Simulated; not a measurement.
**Li₂In: competing structures**

Method: DFT PBE, scalar-relativistic, plane waves, PAW. All cells share a 420 eV cutoff and Γ-centred k meshes spaced at most 0.3 Å⁻¹ (0.19 for metals, 2π included).

These are static lattice energies at zero pressure. Only the structures computed here compete, so a lower one can exist. The k mesh leaves about 4 meV/atom of noise in metals. No run is spin-polarised.

| # | started from | space group | atoms | V (Å³/atom) | ΔE (meV/atom) | gap on mesh (eV) |
| --- | --- | --- | --- | --- | --- | --- |
| 1 | database cell | Cmcm (No. 63) | 6 | 18.8 | 0 | 0.00 |
| 2 | sites of a reported TbCd2 cell | P6/mmm (No. 191) | 3 | 18.7 | 21 | 0.00 |
| 3 | cadmium chloride type, changed | R-3m (No. 166) | 3 | 21.7 | 177 | 0.00 |
| 4 | fluorite type | Fm-3m (No. 225) | 3 | 24.3 | 335 | 0.00 |

The lowest structure: Space group Cmcm (No. 63), orthorhombic, a = 4.724 Å, b = 10.104 Å, c = 4.719 Å. Around Li on Wyckoff site c (2 atoms of the primitive cell) lie 4 In at 2.83–2.90 Å, 4 Li at 2.84–2.91 Å, 5 Li at 3.34–3.48 Å and 1 In at 3.37 Å; Li on Wyckoff site c (2 atoms of the primitive cell) has 6 Li at 2.84–2.96 Å, 2 In at 2.97 Å, 5 In at 3.26–3.34 Å and 1 Li at 3.48 Å; In is coordinated by 6 Li at 2.83–2.97 Å, 2 In at 2.97 Å and 6 Li at 3.26–3.37 Å. Its energy against the elements is -0.30 eV/atom. Formation energies are uncorrected and refer to the lowest elemental structures computed at the same level.

```xyz
6
Lattice="2.3621 -5.0519 0.0000 2.3621 5.0519 0.0000 0.0000 0.0000 4.7192" Properties=species:S:1:pos:R:3 pbc="T T T"
Li    2.3621    2.5890    1.1798
Li    2.3621   -2.5890    3.5394
Li    2.3621   -0.8908    1.1798
Li    2.3621    0.8908    3.5394
In    2.3621   -4.1488    1.1798
In    2.3621    4.1488    3.5394
```

The second: Space group P6/mmm (No. 191), hexagonal, a = 4.693 Å, c = 2.937 Å. Li is coordinated by 3 Li at 2.71 Å, 2 Li at 2.94 Å and 6 In at 3.08 Å; In has 2 In at 2.94 Å and 12 Li at 3.08 Å.

Timing: 10 of the runs behind this took 3.3 s to 6.5 min of wall time each (median 66 s), on 1 to 2 threads of AMD EPYC 7R43 (Zen 3), where recorded. Launch command of the longest: `dft run input.yaml --threads 1 --pin off --max-ram 2560MiB --backend cpu --events-out ev --progress --plain --runs-dir out`. Some hosts were shared with other jobs. The program was a development build.
